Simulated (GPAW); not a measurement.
# PbO (Litharge) (P4/nmm) in GPAW: further runs

The runs below take PbO (Litharge) through single point, with PBE, LDA.

All numbers are computed with GPAW 26.7.0; they aren't measurements. Logs are shortened: lines on timing, memory, paths and dates and some standing lists are left out, and cuts for length are marked. The log counts tension as positive stress, the text compression.

## Step 1: The crystal as given

The structure is tetragonal, space group P4/nmm (No. 129). Conventional cell: a = 3.990 Å, b = 3.990 Å, c = 5.010 Å, α = 90.00°, β = 90.00°, γ = 90.00°. Around Pb (site symmetry 4mm) lie 4 O at 2.33 Å. Around O (site symmetry -4m2) lie 4 Pb at 2.33 Å.

## Step 2: Single point, PBE

File run.py:

```python
from ase.dft.bandgap import bandgap
from ase.io import read, write
from ase.units import GPa
from gpaw import GPAW, PW

atoms = read('POSCAR')

calc = GPAW(mode=PW(550),
            xc='PBE',
            kpts={'size': (6, 6, 5), 'gamma': True},
            occupations={'name': 'fermi-dirac', 'width': 0.05},
            nbands=33,
            maxiter=120,
            txt='gpaw.txt')
atoms.calc = calc
energy = atoms.get_potential_energy()
forces = atoms.get_forces()
stress = atoms.get_stress()
calc.write('gs.gpw')
write('result.traj', atoms)
print(f'Energy: {energy:.6f} eV')
print('Forces (eV/A):')
print(forces.round(4))
print('Stress (GPa):', (stress / GPa).round(3))
print('Fermi level:', round(calc.get_fermi_level(), 4), 'eV')
print(f'Gap: {bandgap(calc)[0]:.4f} eV, direct: {bandgap(calc, direct=True)[0]:.4f} eV')
```

File POSCAR:

```
PbO
1.0
    3.9900000000      0.0000000000      0.0000000000
    0.0000000000      3.9900000000      0.0000000000
    0.0000000000      0.0000000000      5.0100000000
Pb O
2 2
Direct
    0.5000000000      0.0000000000      0.7600000000
    0.0000000000      0.5000000000      0.2400000000
    0.5000000000      0.5000000000      0.0000000000
    0.0000000000      0.0000000000      0.0000000000
```

Potentials or basis: GPAW PAW data sets (gpaw-data 1.2.1), pw.

Run with:

```
OMP_NUM_THREADS=1 python run.py
```

gpaw.txt:

```text
__  _  _
 | _ |_)|_||  |
 |__||  | ||/\| - 26.7.0

Input parameters:
  mode=PW(ecut=550.0),
  kpts=MonkhorstPack(size=(6, 6, 5), gamma=True),
  maxiter=120,
  nbands=33,
  occupations=Occupations(name='fermi-dirac', width=0.05),
  xc=XC(name='PBE')

Diagonalizing LCAO Hamiltonian
Converting LCAO to pw mode
   .---------.
  /|         |
 * |         |
 | |  Pb     |
 | |         |
 | |         |
 |Pb---------.
 |/    O    /
 O---------*

Atoms  # Å, Bohr magnetons
|   | symbol |        x |        y |        z |    initial magnetic moments |
|---|--------|----------|----------|----------|-----------------------------|
| 0 |     Pb | 1.995000 | 0.000000 | 3.807600 | ( 0.0000,  0.0000,  0.0000) |
| 1 |     Pb | 0.000000 | 1.995000 | 1.202400 | ( 0.0000,  0.0000,  0.0000) |
| 2 |      O | 1.995000 | 1.995000 | 0.000000 | ( 0.0000,  0.0000,  0.0000) |
| 3 |      O | 0.000000 | 0.000000 | 0.000000 | ( 0.0000,  0.0000,  0.0000) |

Unit cell  # Å
| periodic |        x |        y |        z |  lengths |    angles |
|----------|----------|----------|----------|----------|-----------|
|      yes | 3.990000 | 0.000000 | 0.000000 | 3.990000 | 90.000000 |
|      yes | 0.000000 | 3.990000 | 0.000000 | 3.990000 | 90.000000 |
|      yes | 0.000000 | 0.000000 | 5.010000 | 5.010000 | 90.000000 |

Number of symmetries: 8
Symmetry operations  # r_c * U_cc + t_c -> r_c
|   | kind |            matrix            |
|---|------|------------------------------|
| 0 |  E   |  1, 0, 0,  0, 1, 0,  0, 0, 1 |
| 1 |  σ   |  1, 0, 0,  0,-1, 0,  0, 0, 1 |
| 2 |  C2  |  0, 1, 0,  1, 0, 0,  0, 0,-1 |
| 3 |  S4  |  0, 1, 0, -1, 0, 0,  0, 0,-1 |
| 4 |  S4  |  0,-1, 0,  1, 0, 0,  0, 0,-1 |
| 5 |  C2  |  0,-1, 0, -1, 0, 0,  0, 0,-1 |
| 6 |  σ   | -1, 0, 0,  0, 1, 0,  0, 0, 1 |
| 7 |  C2  | -1, 0, 0,  0,-1, 0,  0, 0, 1 |

BZ-sampling:
  Number of BZ points: 180
  Number of IBZ points: 30

  Monkhorst-Pack size: [6, 6, 5]
  Monkhorst-Pack shift: [0.08333333333333333, 0.08333333333333333, 0.0]

K-points  # in reciprocal-cell coordinates
|     |                                coordinates |     weight |
|-----|--------------------------------------------|------------|
|   0 | (  0.00000000,   0.00000000,   0.00000000) | 0.00555556 |
|   1 | (  0.00000000,   0.00000000,   0.20000000) | 0.01111111 |
|   2 | (  0.00000000,   0.00000000,   0.40000000) | 0.01111111 |
|   3 | (  0.16666667,   0.00000000,   0.00000000) | 0.02222222 |
|   4 | (  0.16666667,   0.00000000,   0.20000000) | 0.04444444 |
|   5 | (  0.16666667,   0.00000000,   0.40000000) | 0.04444444 |
|   6 | (  0.16666667,   0.16666667,   0.00000000) | 0.02222222 |
|   7 | (  0.16666667,   0.16666667,   0.20000000) | 0.04444444 |
|   8 | (  0.16666667,   0.16666667,   0.40000000) | 0.04444444 |
|   9 | (  0.33333333,   0.00000000,   0.00000000) | 0.02222222 |
| ... |                                            |            |
|  29 | (  0.50000000,   0.50000000,   0.40000000) | 0.01111111 |

Plane wave coefficients: 2353
Cutoff: 550.0 eV

Spin-components: 1 (collinear spins)
Bands:           33
Projectors:      22
Spin-degeneracy: 2
Datatype:        complex128

Parallelization:
  kpt:    1
  domain: 1
  band:   1

Density:
  Valence electrons: 40.0
  Components: 1
  Grid points: [24 24 28]
  Charge: 0.0  # |e|

Potential:
  Grid points: [24 24 28]

species:
  Pb:
    name:    Lead
    Z:       82.0
    valence: 14
    core:    68
    charge:  0.0  # [|e|]
    compensation charges:
      type: gauss
      rc: 0.38  # [Å]
      lmax: 2
    cutoffs:
      filter: 2.36  # [Å]
      core: 2.43  # [Å]
    projectors
    | kind |    occ | energy [eV] | rcut [Å] |
    |------|--------|-------------|----------|
    |   6s |  2.000 |     -11.969 |    1.259 |
    |   6p |  2.000 |      -3.506 |    1.275 |
    |   5d | 10.000 |     -21.211 |    1.217 |
    |    s |        |      15.243 |    1.259 |
    |    p |        |      23.705 |    1.275 |
    |    d |        |       6.001 |    1.217 |

    Using partial waves for Pb as LCAO basis

  O:
    name:    Oxygen
    Z:       8.0
    valence: 6
    core:    2
    charge:  0.0  # [|e|]
    compensation charges:
      type: gauss
      rc: 0.21  # [Å]
      lmax: 2
    cutoffs:
      filter: 1.17  # [Å]
      core: 0.83  # [Å]
    projectors
    | kind |    occ | energy [eV] | rcut [Å] |
    |------|--------|-------------|----------|
    |   2s |  2.000 |     -23.961 |    0.688 |
    |   2p |  4.000 |      -9.029 |    0.598 |
    |    s |        |       3.251 |    0.688 |
    |    p |        |      18.182 |    0.598 |
    |    d |        |       0.000 |    0.619 |

    Using partial waves for O as LCAO basis

Reference energy: -1138630.631331  # eV

eigensolver:
  PPCG
  Converge bands: occupied
  niter=2

density mixing:
  MSR1-Mixer
  Pratt-step length: 0.05
  Maximum mixing coefficient: 0.75
  Old densities: 10
  SVD Regularization: 0.005
  Good broyden scale: 1.0
  Trust region scale: 1.0
  Backstep threshold: 4.0
  History deletion threshold: 6.0
  Fourier metric: weight=20.0, sigma=0.015

occupation numbers:
  Fermi-Dirac:
    width: 0.0500  # eV

poisson solver:
  ecut: 4400.0  # eV

xc functional:
  name: PBE with 2 nearest neighbor stencil

convergence criteria:
- Maximum [total energy] change in last 3 cyles: 0.0005 eV / valence electron
- Maximum integral of absolute [dens]ity change: 0.0001 electrons / valence electron
- Maximum integral of absolute [eigenst]ate change: 4e-08 eV^2 / valence electron
maximum number of iterations: 120

SCF iterations
|iter     | |      energy | eigst |  dens |
|---------|-|-------------|-------|-------|
|iter:   1| |  -26.045631 | +0.04 |       |
|iter:   2| |  -24.694098 | -1.28 | -0.97 |
|iter:   3| |  -22.071502 | -0.67 | -1.03 |
|iter:   4| |  -22.038298 | -2.64 | -1.51 |
|iter:   5| |  -22.034874 | -2.61 | -1.72 |
|iter:   6| |  -22.034933c| -3.62 | -2.54 |
|iter:   7| |  -22.035159c| -4.72 | -2.95 |
|iter:   8| |  -22.035115c| -5.15 | -3.22 |
|iter:   9| |  -22.035109c| -6.29 | -3.73 |
|iter:  10| |  -22.035109c| -7.21 | -4.36c|
|iter:  11| |  -22.035109c| -7.45c| -4.72c|

Converged in 11 steps
Energy contributions relative to reference atoms: (reference = -1138630.631331)

Energy contributions:
  Kinetic:          41.043556
  Coulomb:         -39.593820
  Zero:             -0.045945
  External:          0.000000
  Xc:              -23.438899
  Entropy:          -0.000001
  Spinorbit:         0.000000
  ----------------------------
  Free energy:     -22.035109
  Extrapolated:    -22.035109

dipole moment: (-27.962933, -27.962933, -28.214937)  # |e|*Ang

Fermi level: 6.210
Eigenvalues  # (at kpt = [0.000, 0.000, 0.000])
| band index |      eig [eV] | occ [0-2] |
|------------|---------------|-----------|
|          0 |       -12.664 |     2.000 |
|        ... |               |           |
|         12 |        -1.458 |     2.000 |
|         13 |        -1.072 |     2.000 |
|         14 |         1.419 |     2.000 |
|         15 |         1.419 |     2.000 |
|         16 |         3.934 |     2.000 |
|         17 |         4.011 |     2.000 |
[... 8 lines left out ...]
|         26 |        13.085 |     0.000 |
|         27 |        13.669 |     0.000 |
|        ... |               |           |
|         32 |        21.773 |     0.000 |

Gap: 1.124 eV
Transition (v -> c):
  (s=0, k=0, n=19, [0.00, 0.00, 0.00]) -> (s=0, k=27, n=20, [0.50, 0.50, 0.00])
Direct/indirect transitions are different
Direct gap: 2.131 eV
Transition at: (s=0, k=27, n=19, [0.50, 0.50, 0.00])

Forces  # eV/Ang
|        x |       y |        z |
|----------|---------|----------|
|  0.00000 | 0.00000 |  0.08075 |  # Pb   0
|  0.00000 | 0.00000 | -0.08075 |  # Pb   1
|  0.00000 | 0.00000 |  0.00000 |  # O    2
| -0.00000 | 0.00000 |  0.00000 |  # O    3

Stress tensor  # eV/Ang^3
|        x |        y |        z |
|----------|----------|----------|
| 0.012324 | 0.000000 | 0.000000 |
| 0.000000 | 0.012324 | 0.000000 |
| 0.000000 | 0.000000 | 0.017386 |

# Writing to gs.gpw (mode='')
```

stdout:

```text
Energy: -22.035109 eV
Forces (eV/A):
[[ 0.      0.      0.0808]
 [ 0.      0.     -0.0808]
 [ 0.      0.      0.    ]
 [-0.      0.      0.    ]]
Stress (GPa): [1.974 1.974 2.786 0.    0.    0.   ]
Fermi level: 6.2098 eV
Gap: 1.1236 eV, direct: 2.1314 eV
```

Wall time 47 s (1 thread of Arm Neoverse V2, shared host); peak memory 0.2 GiB.

The run converged, but some of its settings lie outside the range that counts as converged, so its numbers aren't taken as properties of the crystal.

Results:

```yaml
Free_energy: -22.0351 eV
Pressure: -2.2 GPa
Largest_force: 0.081 eV/Å
Band_gap_on_the_k_mesh: 1.12 eV, indirect (least direct gap 2.13 eV)
```

Caveat: the cutoff is short for stress and forces, so pressures can be off by a GPa or more; spin-orbit coupling is left out, which as a rule narrows the gap of such compounds by several tenths of an eV; an odd mesh through Γ misses points on the zone boundary, where band edges often lie.

## Step 3: Single point, LDA

run.py, as its differences from that of step 2:

```diff
@@ -1,3 +1,4 @@
+from ase import Atoms
 from ase.dft.bandgap import bandgap
-from ase.io import read, write
+from ase.io import write
 from ase.units import GPa
@@ -5,6 +6,14 @@
 
-atoms = read('POSCAR')
+atoms = Atoms(['Pb', 'Pb', 'O', 'O'],
+              cell=[[3.99, 0.0, 0.0],
+                    [0.0, 3.99, 0.0],
+                    [0.0, 0.0, 5.01]],
+              scaled_positions=[[0.5, 0.0, 0.76],
+                                [0.0, 0.5, 0.24],
+                                [0.5, 0.5, 0.0],
+                                [0.0, 0.0, 0.0]],
+              pbc=True)
 
 calc = GPAW(mode=PW(550),
-            xc='PBE',
+            xc='LDA',
             kpts={'size': (6, 6, 5), 'gamma': True},
```

Potentials or basis: the program's PAW data sets (release 1.2.1) made for this functional, pw.

Run with:

```
OMP_NUM_THREADS=1 python run.py
```

Run time: 40 s. Hardware: 1 thread of Arm Neoverse V2, shared host; peak memory 0.2 GiB.

These settings aren't checked as converged: the numbers below hold their error.

Results:

- Free energy: -25.0067 eV
- Pressure: -9.0 GPa
- Largest force: 0.668 eV/Å
- Band gap on the k mesh: 1.10 eV, indirect (least direct gap 2.06 eV)

Caveat: the cutoff is short for stress and forces, so pressures can be off by a GPa or more; spin-orbit coupling is left out, which as a rule narrows the gap of such compounds by several tenths of an eV; an odd mesh through Γ misses points on the zone boundary, where band edges often lie.
